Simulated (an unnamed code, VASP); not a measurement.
## NaHF2: VASP beside the unnamed code

File INCAR:

```
SYSTEM = NaHF2
PREC = Accurate
ENCUT = 520
EDIFF = 1E-7
ISMEAR = -1
SIGMA = 0.05
LREAL = .False.
LASPH = .True.
NELM = 80
ALGO = Normal
ISIF = 2
LWAVE = .False.
LCHARG = .False.
GGA = PE
NBANDS = 19
```

File KPOINTS:

```
Automatic mesh
0
Gamma
  9 9 9
  0 0 0
```

File POSCAR:

```
NaHF2
1.0
    1.7710674725      1.0225262820      4.6732254361
   -1.7710674725      1.0225262820      4.6732254361
    0.0000000000     -2.0450525641      4.6732254361
Na F H
1 2 1
Direct
    0.0000000000      0.0000000000      0.0000000000
    0.5824000000      0.5824000000      0.5824000000
    0.4176000000      0.4176000000      0.4176000000
    0.5000000000      0.5000000000      0.5000000000
```

The input input.yaml:

```yaml
crystal:
  lattice:
    - [1.7710674725, 1.022526282, 4.6732254361]
    - [-1.7710674725, 1.022526282, 4.6732254361]
    - [0.0, -2.0450525641, 4.6732254361]
  atoms:
    - { symbol: Na, position: [0.0, 0.0, 0.0] }
    - { symbol: F, position: [0.5824, 0.5824, 0.5824] }
    - { symbol: F, position: [0.4176, 0.4176, 0.4176] }
    - { symbol: H, position: [0.5, 0.5, 0.5] }
hamiltonian:
  xc: pbe
  pseudopotentials: { kind: paw }
kpoints:
  mp_grid: { grid: [9, 9, 9] }
scf:
  occupations: { method: fermi_dirac, width: 0.05 }
output:
  forces: true
  stress: true
  eigenvalues: true
  write_density: true
  write_potential: true
  elf: true
  volumetric_format: npy
```

Change from the starting cell: volume scaled by 1.06.

Alike in both runs: task single point; functional PBE; k mesh 9 × 9 × 9; occupations fermi-dirac, width 0.05 eV; no spin polarisation.

|  | VASP | unnamed code |
| --- | --- | --- |
| version | VASP 6.6.1 | unnamed code |
| potentials or method | VASP PAW PBE potentials, release 64 (Na_pv, F, H) | unnamed-code PAW |
| plane-wave cutoff (eV) | 520 | 420 |
| valence electrons in the cell | 22 | 24 |

```csv
,VASP,unnamed code,unnamed code less VASP
gap on the k mesh at the Fermi level (eV),6.74,6.76,+0.019
least direct gap on the mesh (eV),6.92,6.93,+0.011
pressure (GPa),-1.0,-0.9,+0.10
largest component of the traceless stress (GPa),0.77,1.16,+0.389
rms of the force components (eV/Å),0.040,0.067,+0.0269
```

Atom by atom the forces differ by 0.027 eV/Å (rms over components). The functional is the same, so the differences come from potentials, cutoffs and numerics. The two sets of potentials don't hold the same shells in valence.

Caveats: an odd mesh through Γ misses points on the zone boundary, where band edges often lie (VASP); odd divisions of the mesh miss points on the zone boundary, where band edges often lie, so the gap on the mesh can be too wide (unnamed code); the pressure holds a Pulay correction of +0.5 GPa for the finite cutoff (unnamed code).

Run times:

- unnamed code: 2.1 s of wall time on 2 threads of an Intel Xeon at 2.7 GHz, started by `dft run input.yaml --threads 2 --pin off --max-ram 5120MiB --backend cpu --events-out ev --progress --plain --runs-dir out`.

Each time is that of a single run on a shared host, so it is rough. A run may also have computed things that aren't shown. The unnamed code was a development build. These times show the scale of the cost.
